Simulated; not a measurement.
# Relaxing vanadium (bcc)

These are results of DFT, r2SCAN, plane waves (500 eV) with PAW, scalar-relativistic, not measurements. The PAW files were generated under PBE, with cores re-solved for the functional.

k-point mesh 15×15×15, Fermi-Dirac smearing 0.05 eV, starting moments 1.00 μB. Cell and atoms relax.

Starting structure:

```yaml
crystal:
  lattice:
    - [-1.512, 1.512, 1.512]
    - [1.512, -1.512, 1.512]
    - [1.512, 1.512, -1.512]
  atoms:
    - { symbol: V, position: [0.0, 0.0, 0.0], spin: 1.0 }
hamiltonian:
  xc: r2scan
  pseudopotentials:
    kind: paw
    paw:
      V: "pseudopotentials/V.paw"
basis:
  ecutwfc: 500
  fft_grid_basis: typed
kpoints:
  mp_grid: { grid: [15, 15, 15], shift: [0, 0, 0] }
magnetization:
  spin_polarized: true
scf:
  occupations: { method: fermi_dirac, width: 0.05 }
relax:
  max_steps: 60
  f_tol: 0.01
  cell: {}
```

Q: What cell does the relaxation end in?

A: Im-3m with a = 2.981 Å; 13.25 Å³ per atom against 13.83 at the start (-4.2 %).

Q: How much energy does the relaxation gain?

A: 14.0 meV per atom.

Path of the relaxation (the plane waves are chosen anew near the end, which can shift the energy a little):

```json
{"step": "0", "E − E(final) (meV/atom)": "14.05", "V (Å³/atom)": "13.827", "P (GPa)": "-7.54", "max force (eV/Å)": "0.000"}
{"step": "1", "E − E(final) (meV/atom)": "0.26", "V (Å³/atom)": "13.150", "P (GPa)": "1.48", "max force (eV/Å)": "0.000"}
{"step": "2", "E − E(final) (meV/atom)": "-0.17", "V (Å³/atom)": "13.256", "P (GPa)": "-0.09", "max force (eV/Å)": "0.000"}
{"step": "3", "E − E(final) (meV/atom)": "-0.17", "V (Å³/atom)": "13.250", "P (GPa)": "0.00", "max force (eV/Å)": "0.000"}
{"step": "4", "E − E(final) (meV/atom)": "0.00", "V (Å³/atom)": "13.250", "P (GPa)": "-0.01", "max force (eV/Å)": "0.000"}
```

Q: Which magnetic state does it end in?

A: non-magnetic.

Timing: a run of the r2SCAN relaxation behind this needed 18 s (wall time) on 4 threads (processor not recorded). The program was a development build.
